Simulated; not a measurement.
# YNi2B2C: the cost of one run

Method: DFT PBE, scalar-relativistic, plane waves, PAW.

## Step 1: The structure to begin with

It takes space group I4/mmm (No. 139, tetragonal). The conventional cell has a = 3.540 Å, b = 3.540 Å, c = 10.434 Å, α = 90.00°, β = 90.00°, γ = 90.00°. Y (site symmetry 4/mmm) is surrounded by 4 C at 2.50 Å. Ni (site symmetry -4m2) is surrounded by 4 B at 2.09 Å. B (site symmetry 4mm) has 1 C at 1.49 Å and 4 Ni at 2.09 Å as nearest neighbours. C (site symmetry 4/mmm) has 2 B at 1.49 Å as nearest neighbours.

Coordinates:

```
Y Ni B C
1.0
    -1.76987    1.76987    5.21719
     1.76987   -1.76987    5.21719
     1.76987    1.76987   -5.21719
Y Ni B C
1 2 2 1
Direct
  0.50000 0.50000 0.00000
  0.75000 0.25000 0.50000
  0.25000 0.75000 0.50000
  0.14320 0.14320 0.00000
  0.85680 0.85680 0.00000
  0.00000 0.00000 0.00000
```

It goes back to an entry of the Materials Project.

It is the result of an earlier relaxation at this level (volume 10.89 Å³/atom; gap on the mesh: none (metal)).

## Step 2: Tight relaxation for the response runs, with the smearing for a metal

Response functions are second derivatives at a minimum, so forces and stress are first brought close to zero on the mesh and occupations that the response runs use.

input.yaml reads:

```yaml
crystal:
  lattice:
    - [-1.7698676582, 1.7698676582, 5.2171858183]
    - [1.7698676582, -1.7698676582, 5.2171858183]
    - [1.7698676582, 1.7698676582, -5.2171858183]
  atoms:
    - { symbol: "Y", position: [0.5, 0.5, 0.0] }
    - { symbol: Ni, position: [0.75, 0.25, 0.5] }
    - { symbol: Ni, position: [0.25, 0.75, 0.5] }
    - { symbol: B, position: [0.1432012874, 0.1432012874, 0.0] }
    - { symbol: B, position: [0.8567987126, 0.8567987126, 0.0] }
    - { symbol: C, position: [0.0, 0.0, 0.0] }
basis:
  ecutwfc: 420
kpoints:
  mp_grid: { grid: [14, 14, 14] }
hamiltonian:
  xc: pbe
scf:
  occupations: { method: fermi_dirac, width: 0.15 }
output:
  forces: true
  stress: true
  eigenvalues: true
relax:
  adjacent_minimum: "off"
  f_tol: 0.001
  max_steps: 60
  cell: { stress_tol: 0.01 }
```

Run with:

```sh
dft run input.yaml --threads 2 --pin off --max-ram 5120MiB --backend cpu --events-out ev --progress --plain --runs-dir out
```

What time and memory should one allow on 2 threads of Arm Neoverse V2, shared host?

About 69 s, with a peak of 0.7 GiB.
